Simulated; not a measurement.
# SbAs: a single-point run

Aim: a sound single-point run of SbAs. The structure is shown as the input types it.

Computed with an electronic-structure code (Kohn-Sham DFT, with the functional, basis and potentials that each input names (as first typed), unless a step's input says otherwise).

1 further run of the same task is left out (it didn't finish).

## 1. Starting point

Symmetry: R-3m, No. 166, trigonal system. Conventional cell: a = 4.078 Å, b = 4.078 Å, c = 10.980 Å, α = 90.00°, β = 90.00°, γ = 120.00°. Sb (site symmetry -3m) is surrounded by 6 As at 2.98 Å. As (site symmetry -3m) is surrounded by 6 Sb at 2.98 Å.

Structure file:

```
CELL_PARAMETERS angstrom
2.03924 1.17735 3.65987
-2.03924 1.17735 3.65987
0.00000 -2.35471 3.65987
ATOMIC_POSITIONS crystal
Sb 0.50000 0.50000 0.50000
As 0.00000 0.00000 0.00000
```

## 2. Input and run

File input.yaml:

```yaml
crystal:
  lattice:
    - [2.0392354355, 1.1773531276, 3.6598661092]
    - [-2.0392354355, 1.1773531276, 3.6598661092]
    - [0.0, -2.3547062554, 3.6598661092]
  atoms:
    - { symbol: Sb, position: [0.5, 0.5, 0.5] }
    - { symbol: As, position: [0.0, 0.0, 0.0] }
kpoints:
  mp_grid: { grid: [11, 11, 11] }
scf:
  occupations: { method: fermi_dirac, width: 0.05 }
  max_iter: 60
hamiltonian:
  xc: pbe
  pseudopotentials: { kind: paw }
  hubbard: { sites: [{ species: Sb, l: f, u_eff: 30.0 }] }
output:
  forces: true
  stress: true
  eigenvalues: true
  efg: { contact_densities: true }
```

Started as:

```bash
> dft run input.yaml --threads 1 --pin off --max-ram 2048MiB --backend cpu --events-out ev --progress --plain --runs-dir out
```

Log:

```text
Error: inconsistent input (hamiltonian.hubbard.sites[].l, hamiltonian.hubbard.sites[].shell): the file of Sb doesn't list 4f, and it can't be added: PBE doesn't bind the shell 4f of the free atom, whose level lies at +1.08 eV. Type an atom or ion with it (hamiltonian.pseudopotentials.projection_atoms), take another file or name another shell
```

Run time: 0.13 s. Hardware: 1 thread of Intel Xeon Platinum 8488C (Sapphire Rapids), shared host; peak memory 0.094 GiB.

## 3. What went wrong

Nothing was computed: the input was turned down at the start. It says: «inconsistent input (hamiltonian.hubbard.sites[].l, hamiltonian.hubbard.sites[].shell): the file of Sb doesn't list 4f, and it can't be added: PBE doesn't bind the shell 4f of the free atom, whose level lies at +1.08 eV ...»

In the input, hamiltonian.hubbard.sites is [{species: Sb, l: f, u_eff: 30.0}]. The Hubbard term names a species or shell that the system's potentials don't have.

Remedy: delete hamiltonian.hubbard.sites.

## 4. Second try

Level of this run: DFT, PBE, PAW with the program's default frozen-core files, scalar-relativistic.

Other changes include scf.max_iter.

Edit input.yaml of step 2 so:

```diff
@@ -12,3 +12,2 @@
   occupations: { method: fermi_dirac, width: 0.05 }
-  max_iter: 60
 hamiltonian:
@@ -16,3 +15,2 @@
   pseudopotentials: { kind: paw }
-  hubbard: { sites: [{ species: Sb, l: f, u_eff: 30.0 }] }
 output:
```

Started as:

```bash
> dft run input.yaml --threads 1 --pin off --max-ram 2048MiB --backend cpu --events-out ev --progress --plain --runs-dir out
```

Excerpt of the output:

```text
[...]
Basis set: ecut = 420 eV, 1015 PW (Γ), exchange–correlation on 60×60×60 points (8 copies of the dense FFT grid, shifted against one another)
[...]
k-points: 146 of 1331
[...]
SCF iter   1: F=—  HF=-11340.452996 eV  |F-HF|=—  |Δ(HF+E_count)|=         —  Δρ=8.58e-4  dr2=5.67e-4  ethr=1.77e-3  ⟨swp⟩=6.0  Hψ=13672  notcnv=0
preconditioner: auto → Kerker (q_TF=auto, 2.484 Å⁻¹)  [metal: Δε(μ)=0.028 eV  Ē_g=8.976 eV  σ=0.050 eV  W_gap=0.14  n_scr=14 (ndim 8)  ℏωp=16.2 eV  f_vac=0.002  D(μ)=1.01/eV (n_scr^D=2)]
SCF iter   2: F=—  HF=-11340.451766 eV  |F-HF|=—  |Δ(HF+E_count)|=   1.23e-3  Δρ=3.63e-4  dr2=6.74e-5  ethr=1.89e-6  ⟨swp⟩=2.6  Hψ=6251  notcnv=0
[...]
SCF iter   5: F=—  HF=-11340.451823 eV  |F-HF|=—  |Δ(HF+E_count)|=   2.84e-6  Δρ=2.06e-5  dr2=2.27e-7  ethr=6.17e-9  ⟨swp⟩=2.0  Hψ=3563  notcnv=0
SCF iter   6: F=-11340.451824 eV  HF=-11340.451824 eV  |F-HF|=9.48e-9  |Δ(HF+E_count)|=   1.19e-7  Δρ=5.78e-6  dr2=2.16e-8  ethr=3.33e-10  ⟨swp⟩=4.9  Hψ=10323  notcnv=0
[...]
SCF converged after 6 iterations
Free energy (F): -11340.451824 eV
[...]
E sigma→0 (E₀):  -11340.447822 eV
[...]
Fermi energy:    9.685986 eV
[...]
  P = ⅓ Tr σ = -3.2725 GPa (-32.725 kbar)
[...]
```

It took 5.8 s on 1 thread of Intel Xeon Platinum 8488C (Sapphire Rapids), shared host; peak memory 0.53 GiB.

## 5. Results

```
                           quantity                      value
                          first try                    refused
                              cause       U on a missing shell
                         second try    converged, 6 SCF cycles
energy (zero set by the potentials)             -11340.4518 eV
                           pressure                  -3.27 GPa
                    gap on the mesh  none (metal on this mesh)
                      largest force                 0.000 eV/Å
```

The second try converges in 6 SCF cycles.
